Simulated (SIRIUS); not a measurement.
# TiRh (P4/mmm) in SIRIUS: equation of state, part 3 of 4

SIRIUS 7.12.0.

## 5. Equation of state, PBEsol, 15.25 Å³/atom (volume scaled by 1.02)

File sirius.json:

```json
{
  "control": {
    "processing_unit": "cpu",
    "std_evp_solver_name": "lapack",
    "gen_evp_solver_name": "lapack",
    "verbosity": 2,
    "print_forces": false,
    "ortho_rf": true,
    "use_second_variation": true,
    "rmt_max": 3.0,
    "num_bands_to_print": 24,
    "save_wf": true
  },
  "parameters": {
    "electronic_structure_method": "full_potential_lapwlo",
    "xc_functionals": ["XC_GGA_X_PBE_SOL", "XC_GGA_C_PBE_SOL"],
    "core_relativity": "dirac",
    "valence_relativity": "iora",
    "num_fv_states": 26,
    "smearing": "fermi_dirac",
    "smearing_width": 0.0018374661,
    "pw_cutoff": 20,
    "gk_cutoff": 3.7,
    "lmax_apw": 11,
    "lmax_rho": 8,
    "lmax_pot": 8,
    "num_mag_dims": 0,
    "auto_rmt": 0,
    "ngridk": [9, 9, 8],
    "shiftk": [0, 0, 0],
    "num_dft_iter": 80,
    "energy_tol": 1e-07,
    "density_tol": 1e-05,
    "use_symmetry": true
  },
  "settings": {"tol_ne": 1e-10},
  "iterative_solver": {"type": "exact"},
  "mixer": {"type": "anderson", "beta": 0.5, "max_history": 8},
  "unit_cell": {
    "lattice_vectors": [[5.683896801, 0.0, 0.0], [0.0, 5.683896801, 0.0], [0.0, 0.0, 6.3725081268]],
    "atom_types": ["Rh", "Ti"],
    "atom_files": {"Rh": "Rh.json", "Ti": "Ti.json"},
    "atoms": {"Rh": [[0.0, 0.0, 0.0]], "Ti": [[0.5, 0.5, 0.5]]}
  }
}
```

File Rh.json:

```json
{
  "name": "rhodium",
  "symbol": "Rh",
  "number": 45,
  "mass": 102.9055,
  "rmin": 1e-06,
  "rmt": 2.53,
  "nrmt": 800,
  "rinf": 15.89,
  "core": "1s2s2p3s3p3d",
  "valence": [
    {"basis": [{"enu": 0.14, "dme": 0, "n": 0, "auto": 0}, {"enu": 0.14, "dme": 1, "n": 0, "auto": 0}]},
    {"l": 0, "n": 1, "basis": [{"enu": 0.24, "dme": 0, "n": 0, "auto": 0}]},
    {"l": 1, "n": 2, "basis": [{"enu": 0.24, "dme": 0, "n": 0, "auto": 0}]},
    {"l": 2, "n": 3, "basis": [{"enu": 0.24, "dme": 0, "n": 0, "auto": 0}]},
    {"l": 3, "n": 4, "basis": [{"enu": 0.24, "dme": 0, "n": 0, "auto": 0}]}
  ],
  "lo": [
    {"l": 0, "basis": [{"enu": 0.24, "dme": 0, "n": 0, "auto": 0}, {"enu": 0.24, "dme": 1, "n": 0, "auto": 0}]},
    {
      "l": 0,
      "basis": [{"enu": -2.6164, "dme": 0, "n": 4, "auto": 1}, {"enu": -2.6164, "dme": 1, "n": 4, "auto": 1}]
    },
    {
      "l": 0,
      "basis": [{"enu": -2.6164, "dme": 1, "n": 4, "auto": 1}, {"enu": 0.24, "dme": 0, "n": 0, "auto": 0}]
    },
    {"l": 0, "basis": [{"enu": 0.24, "dme": 0, "n": 0, "auto": 0}, {"enu": 2.7396, "dme": 0, "n": 0, "auto": 0}]},
    {"l": 1, "basis": [{"enu": 0.24, "dme": 0, "n": 0, "auto": 0}, {"enu": 0.24, "dme": 1, "n": 0, "auto": 0}]},
    {
      "l": 1,
      "basis": [{"enu": -1.4462, "dme": 0, "n": 4, "auto": 1}, {"enu": -1.4462, "dme": 1, "n": 4, "auto": 1}]
    },
    {
      "l": 1,
      "basis": [{"enu": -1.4462, "dme": 1, "n": 4, "auto": 1}, {"enu": 0.24, "dme": 0, "n": 0, "auto": 0}]
    },
    {"l": 1, "basis": [{"enu": 0.24, "dme": 0, "n": 0, "auto": 0}, {"enu": 3.1146, "dme": 0, "n": 0, "auto": 0}]},
    {"l": 2, "basis": [{"enu": 0.24, "dme": 0, "n": 0, "auto": 0}, {"enu": 0.24, "dme": 1, "n": 0, "auto": 0}]},
    {"l": 2, "basis": [{"enu": 0.24, "dme": 1, "n": 0, "auto": 0}, {"enu": 0.24, "dme": 2, "n": 0, "auto": 0}]},
    {"l": 2, "basis": [{"enu": 0.24, "dme": 0, "n": 0, "auto": 0}, {"enu": 2.6772, "dme": 0, "n": 0, "auto": 0}]},
    {"l": 3, "basis": [{"enu": 0.24, "dme": 0, "n": 0, "auto": 0}, {"enu": 0.24, "dme": 1, "n": 0, "auto": 0}]},
    {"l": 3, "basis": [{"enu": 0.24, "dme": 0, "n": 0, "auto": 0}, {"enu": 2.9584, "dme": 0, "n": 0, "auto": 0}]}
  ],
  "free_atom": [... radial grid and density of the free atom, the start of the SCF ...]
}
```

File Ti.json:

```json
{
  "name": "titanium",
  "symbol": "Ti",
  "number": 22,
  "mass": 47.867,
  "rmin": 1e-06,
  "rmt": 2.38,
  "nrmt": 800,
  "rinf": 17.51,
  "core": "1s2s2p",
  "valence": [
    {"basis": [{"enu": 0.14, "dme": 0, "n": 0, "auto": 0}, {"enu": 0.14, "dme": 1, "n": 0, "auto": 0}]},
    {"l": 0, "n": 1, "basis": [{"enu": 0.24, "dme": 0, "n": 0, "auto": 0}]},
    {"l": 1, "n": 2, "basis": [{"enu": 0.24, "dme": 0, "n": 0, "auto": 0}]},
    {"l": 2, "n": 3, "basis": [{"enu": 0.24, "dme": 0, "n": 0, "auto": 0}]},
    {"l": 3, "n": 4, "basis": [{"enu": 0.24, "dme": 0, "n": 0, "auto": 0}]}
  ],
  "lo": [
    {"l": 0, "basis": [{"enu": 0.24, "dme": 0, "n": 0, "auto": 0}, {"enu": 0.24, "dme": 1, "n": 0, "auto": 0}]},
    {
      "l": 0,
      "basis": [{"enu": -1.8803, "dme": 0, "n": 3, "auto": 1}, {"enu": -1.8803, "dme": 1, "n": 3, "auto": 1}]
    },
    {
      "l": 0,
      "basis": [{"enu": -1.8803, "dme": 1, "n": 3, "auto": 1}, {"enu": 0.24, "dme": 0, "n": 0, "auto": 0}]
    },
    {"l": 0, "basis": [{"enu": 0.24, "dme": 0, "n": 0, "auto": 0}, {"enu": 3.0647, "dme": 0, "n": 0, "auto": 0}]},
    {"l": 1, "basis": [{"enu": 0.24, "dme": 0, "n": 0, "auto": 0}, {"enu": 0.24, "dme": 1, "n": 0, "auto": 0}]},
    {
      "l": 1,
      "basis": [{"enu": -1.0203, "dme": 0, "n": 3, "auto": 1}, {"enu": -1.0203, "dme": 1, "n": 3, "auto": 1}]
    },
    {
      "l": 1,
      "basis": [{"enu": -1.0203, "dme": 1, "n": 3, "auto": 1}, {"enu": 0.24, "dme": 0, "n": 0, "auto": 0}]
    },
    {"l": 1, "basis": [{"enu": 0.24, "dme": 0, "n": 0, "auto": 0}, {"enu": 3.4884, "dme": 0, "n": 0, "auto": 0}]},
    {"l": 2, "basis": [{"enu": 0.24, "dme": 0, "n": 0, "auto": 0}, {"enu": 0.24, "dme": 1, "n": 0, "auto": 0}]},
    {"l": 2, "basis": [{"enu": 0.24, "dme": 1, "n": 0, "auto": 0}, {"enu": 0.24, "dme": 2, "n": 0, "auto": 0}]},
    {"l": 2, "basis": [{"enu": 0.24, "dme": 0, "n": 0, "auto": 0}, {"enu": 2.994, "dme": 0, "n": 0, "auto": 0}]},
    {"l": 3, "basis": [{"enu": 0.24, "dme": 0, "n": 0, "auto": 0}, {"enu": 0.24, "dme": 1, "n": 0, "auto": 0}]},
    {"l": 3, "basis": [{"enu": 0.24, "dme": 0, "n": 0, "auto": 0}, {"enu": 3.3118, "dme": 0, "n": 0, "auto": 0}]}
  ],
  "free_atom": [... radial grid and density of the free atom, the start of the SCF ...]
}
```

File sirius_start.json:

```json
{
  "control": {
    "processing_unit": "cpu",
    "std_evp_solver_name": "lapack",
    "gen_evp_solver_name": "lapack",
    "verbosity": 1,
    "print_forces": false,
    "ortho_rf": true,
    "use_second_variation": true,
    "rmt_max": 3.0,
    "num_bands_to_print": 24,
    "save_wf": false
  },
  "parameters": {
    "electronic_structure_method": "full_potential_lapwlo",
    "xc_functionals": ["XC_LDA_X", "XC_LDA_C_PW"],
    "core_relativity": "dirac",
    "valence_relativity": "iora",
    "num_fv_states": 26,
    "smearing": "fermi_dirac",
    "smearing_width": 0.0055123983,
    "pw_cutoff": 20,
    "gk_cutoff": 2.96,
    "lmax_apw": 11,
    "lmax_rho": 8,
    "lmax_pot": 8,
    "num_mag_dims": 0,
    "auto_rmt": 0,
    "ngridk": [4, 4, 3],
    "shiftk": [0, 0, 0],
    "num_dft_iter": 30,
    "energy_tol": 0.01,
    "density_tol": 0.05,
    "use_symmetry": true
  },
  "settings": {"tol_ne": 1e-10},
  "iterative_solver": {"type": "exact"},
  "mixer": {"type": "anderson", "beta": 0.5, "max_history": 8},
  "unit_cell": {
    "lattice_vectors": [[5.683896801, 0.0, 0.0], [0.0, 5.683896801, 0.0], [0.0, 0.0, 6.3725081268]],
    "atom_types": ["Rh", "Ti"],
    "atom_files": {"Rh": "Rh.json", "Ti": "Ti.json"},
    "atoms": {"Rh": [[0.0, 0.0, 0.0]], "Ti": [[0.5, 0.5, 0.5]]}
  }
}
```

On the command line:

```sh
$ OMP_NUM_THREADS=1 sirius.scf --input=sirius_start.json --output=start.json
$ OMP_NUM_THREADS=1 sirius.scf --input=sirius.json --output=output.json --task=1
```

It took 84 s on 1 thread of Arm Neoverse V2, shared host; peak memory 0.54 GiB.

The run converged. Its results:

- Free energy: -153358.9585 eV
- Band gap on the k mesh: none (metal or under the smearing width)
- All electrons inside the program's atomic spheres: Rh 43.99; Ti 20.30 (radii Rh 2.53, Ti 2.38 bohr)

## 6. Equation of state, PBEsol, 15.55 Å³/atom (volume scaled by 1.04)

sirius.json: that of step 5 with these lines changed.

```diff
@@ -39,3 +39,3 @@
   "unit_cell": {
-    "lattice_vectors": [[5.683896801, 0.0, 0.0], [0.0, 5.683896801, 0.0], [0.0, 0.0, 6.3725081268]],
+    "lattice_vectors": [[5.7208062559, 0.0, 0.0], [0.0, 5.7208062559, 0.0], [0.0, 0.0, 6.4138892093]],
     "atom_types": ["Rh", "Ti"],
```

File Rh.json:

```json
{
  "name": "rhodium",
  "symbol": "Rh",
  "number": 45,
  "mass": 102.9055,
  "rmin": 1e-06,
  "rmt": 2.53,
  "nrmt": 800,
  "rinf": 15.89,
  "core": "1s2s2p3s3p3d",
  "valence": [
    {"basis": [{"enu": 0.13, "dme": 0, "n": 0, "auto": 0}, {"enu": 0.13, "dme": 1, "n": 0, "auto": 0}]},
    {"l": 0, "n": 1, "basis": [{"enu": 0.23, "dme": 0, "n": 0, "auto": 0}]},
    {"l": 1, "n": 2, "basis": [{"enu": 0.23, "dme": 0, "n": 0, "auto": 0}]},
    {"l": 2, "n": 3, "basis": [{"enu": 0.23, "dme": 0, "n": 0, "auto": 0}]},
    {"l": 3, "n": 4, "basis": [{"enu": 0.23, "dme": 0, "n": 0, "auto": 0}]}
  ],
  "lo": [
    {"l": 0, "basis": [{"enu": 0.23, "dme": 0, "n": 0, "auto": 0}, {"enu": 0.23, "dme": 1, "n": 0, "auto": 0}]},
    {
      "l": 0,
      "basis": [{"enu": -2.6264, "dme": 0, "n": 4, "auto": 1}, {"enu": -2.6264, "dme": 1, "n": 4, "auto": 1}]
    },
    {
      "l": 0,
      "basis": [{"enu": -2.6264, "dme": 1, "n": 4, "auto": 1}, {"enu": 0.23, "dme": 0, "n": 0, "auto": 0}]
    },
    {"l": 0, "basis": [{"enu": 0.23, "dme": 0, "n": 0, "auto": 0}, {"enu": 2.7296, "dme": 0, "n": 0, "auto": 0}]},
    {"l": 1, "basis": [{"enu": 0.23, "dme": 0, "n": 0, "auto": 0}, {"enu": 0.23, "dme": 1, "n": 0, "auto": 0}]},
    {
      "l": 1,
      "basis": [{"enu": -1.4562, "dme": 0, "n": 4, "auto": 1}, {"enu": -1.4562, "dme": 1, "n": 4, "auto": 1}]
    },
    {
      "l": 1,
      "basis": [{"enu": -1.4562, "dme": 1, "n": 4, "auto": 1}, {"enu": 0.23, "dme": 0, "n": 0, "auto": 0}]
    },
    {"l": 1, "basis": [{"enu": 0.23, "dme": 0, "n": 0, "auto": 0}, {"enu": 3.1046, "dme": 0, "n": 0, "auto": 0}]},
    {"l": 2, "basis": [{"enu": 0.23, "dme": 0, "n": 0, "auto": 0}, {"enu": 0.23, "dme": 1, "n": 0, "auto": 0}]},
    {"l": 2, "basis": [{"enu": 0.23, "dme": 1, "n": 0, "auto": 0}, {"enu": 0.23, "dme": 2, "n": 0, "auto": 0}]},
    {"l": 2, "basis": [{"enu": 0.23, "dme": 0, "n": 0, "auto": 0}, {"enu": 2.6672, "dme": 0, "n": 0, "auto": 0}]},
    {"l": 3, "basis": [{"enu": 0.23, "dme": 0, "n": 0, "auto": 0}, {"enu": 0.23, "dme": 1, "n": 0, "auto": 0}]},
    {"l": 3, "basis": [{"enu": 0.23, "dme": 0, "n": 0, "auto": 0}, {"enu": 2.9484, "dme": 0, "n": 0, "auto": 0}]}
  ],
  "free_atom": [... radial grid and density of the free atom, the start of the SCF ...]
}
```

File Ti.json:

```json
{
  "name": "titanium",
  "symbol": "Ti",
  "number": 22,
  "mass": 47.867,
  "rmin": 1e-06,
  "rmt": 2.38,
  "nrmt": 800,
  "rinf": 17.51,
  "core": "1s2s2p",
  "valence": [
    {"basis": [{"enu": 0.13, "dme": 0, "n": 0, "auto": 0}, {"enu": 0.13, "dme": 1, "n": 0, "auto": 0}]},
    {"l": 0, "n": 1, "basis": [{"enu": 0.23, "dme": 0, "n": 0, "auto": 0}]},
    {"l": 1, "n": 2, "basis": [{"enu": 0.23, "dme": 0, "n": 0, "auto": 0}]},
    {"l": 2, "n": 3, "basis": [{"enu": 0.23, "dme": 0, "n": 0, "auto": 0}]},
    {"l": 3, "n": 4, "basis": [{"enu": 0.23, "dme": 0, "n": 0, "auto": 0}]}
  ],
  "lo": [
    {"l": 0, "basis": [{"enu": 0.23, "dme": 0, "n": 0, "auto": 0}, {"enu": 0.23, "dme": 1, "n": 0, "auto": 0}]},
    {
      "l": 0,
      "basis": [{"enu": -1.8903, "dme": 0, "n": 3, "auto": 1}, {"enu": -1.8903, "dme": 1, "n": 3, "auto": 1}]
    },
    {
      "l": 0,
      "basis": [{"enu": -1.8903, "dme": 1, "n": 3, "auto": 1}, {"enu": 0.23, "dme": 0, "n": 0, "auto": 0}]
    },
    {"l": 0, "basis": [{"enu": 0.23, "dme": 0, "n": 0, "auto": 0}, {"enu": 3.0547, "dme": 0, "n": 0, "auto": 0}]},
    {"l": 1, "basis": [{"enu": 0.23, "dme": 0, "n": 0, "auto": 0}, {"enu": 0.23, "dme": 1, "n": 0, "auto": 0}]},
    {
      "l": 1,
      "basis": [{"enu": -1.0303, "dme": 0, "n": 3, "auto": 1}, {"enu": -1.0303, "dme": 1, "n": 3, "auto": 1}]
    },
    {
      "l": 1,
      "basis": [{"enu": -1.0303, "dme": 1, "n": 3, "auto": 1}, {"enu": 0.23, "dme": 0, "n": 0, "auto": 0}]
    },
    {"l": 1, "basis": [{"enu": 0.23, "dme": 0, "n": 0, "auto": 0}, {"enu": 3.4784, "dme": 0, "n": 0, "auto": 0}]},
    {"l": 2, "basis": [{"enu": 0.23, "dme": 0, "n": 0, "auto": 0}, {"enu": 0.23, "dme": 1, "n": 0, "auto": 0}]},
    {"l": 2, "basis": [{"enu": 0.23, "dme": 1, "n": 0, "auto": 0}, {"enu": 0.23, "dme": 2, "n": 0, "auto": 0}]},
    {"l": 2, "basis": [{"enu": 0.23, "dme": 0, "n": 0, "auto": 0}, {"enu": 2.984, "dme": 0, "n": 0, "auto": 0}]},
    {"l": 3, "basis": [{"enu": 0.23, "dme": 0, "n": 0, "auto": 0}, {"enu": 0.23, "dme": 1, "n": 0, "auto": 0}]},
    {"l": 3, "basis": [{"enu": 0.23, "dme": 0, "n": 0, "auto": 0}, {"enu": 3.3018, "dme": 0, "n": 0, "auto": 0}]}
  ],
  "free_atom": [... radial grid and density of the free atom, the start of the SCF ...]
}
```

sirius_start.json: that of step 5 with these lines changed.

```diff
@@ -39,3 +39,3 @@
   "unit_cell": {
-    "lattice_vectors": [[5.683896801, 0.0, 0.0], [0.0, 5.683896801, 0.0], [0.0, 0.0, 6.3725081268]],
+    "lattice_vectors": [[5.7208062559, 0.0, 0.0], [0.0, 5.7208062559, 0.0], [0.0, 0.0, 6.4138892093]],
     "atom_types": ["Rh", "Ti"],
```

Potentials or basis: all-electron FP-LAPW, apw+lo standard.

On the command line:

```sh
$ OMP_NUM_THREADS=1 sirius.scf --input=sirius_start.json --output=start.json
$ OMP_NUM_THREADS=1 sirius.scf --input=sirius.json --output=output.json --task=1
```

Wall time 85 s (1 thread of Arm Neoverse V2, shared host); peak memory 0.54 GiB.

The run converged. Its results:

| Property | Result |
| --- | --- |
| Free energy | -153358.9147 eV |
| Band gap on the k mesh | none (metal or under the smearing width) |
| All electrons inside the program's atomic spheres | Rh 43.95; Ti 20.27 (radii Rh 2.53, Ti 2.38 bohr) |

(Continued in part 4 of 4.)
